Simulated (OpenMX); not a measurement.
The system is TiMo.

```xyz
2
Lattice="1.5936 -2.3604 0.0000 1.5936 2.3604 0.0000 0.0000 0.0000 4.2507" Properties=species:S:1:pos:R:3 pbc="T T T"
Mo    0.0000    0.0000    0.0000
Ti    1.5936    0.0000    2.1254
```

The cell comes from a database or a generator and needn't be the stable form of this composition.

Base run:

| Property | Result |
| --- | --- |
| Program | OpenMX 3.8.5 |
| Functional | PBE |
| Dispersion | D3(BJ) |
| Potentials or basis | OpenMX 2013 PBE set, Mo7.0-s3p2d2, Ti7.0-s3p2d2, grid cutoff 400 Ry |
| k mesh | 7 × 7 × 5 |
| Occupations | fermi-dirac, width 0.05 eV |
| Spin | no spin polarisation |

Its results: band gap on the k mesh none (metal or under the smearing width); pressure -5.5 GPa.

Problem. The run is repeated on the same cell with these changes: dispersion from D3(BJ) to none. What comes out?

Solution. Band gap on the k mesh none (metal or under the smearing width); pressure 1.6 GPa.

Dispersion adds attraction, which lowers the pressure at fixed volume and, as a term added to the energy, leaves the levels alone.

Caveats: the basis of atomic orbitals isn't converged, which shifts pressures, moduli and gaps; pairwise dispersion overbinds metals, which lowers pressure and volume (some runs).

Wall times with 2 atoms in the input: PBE+D3(BJ) single point, 80 s; PBE single point, 80 s. They ran on one thread of Arm Neoverse V2. The times give a sense of scale, and aren't a controlled comparison. The hosts were shared, so the times are rough.
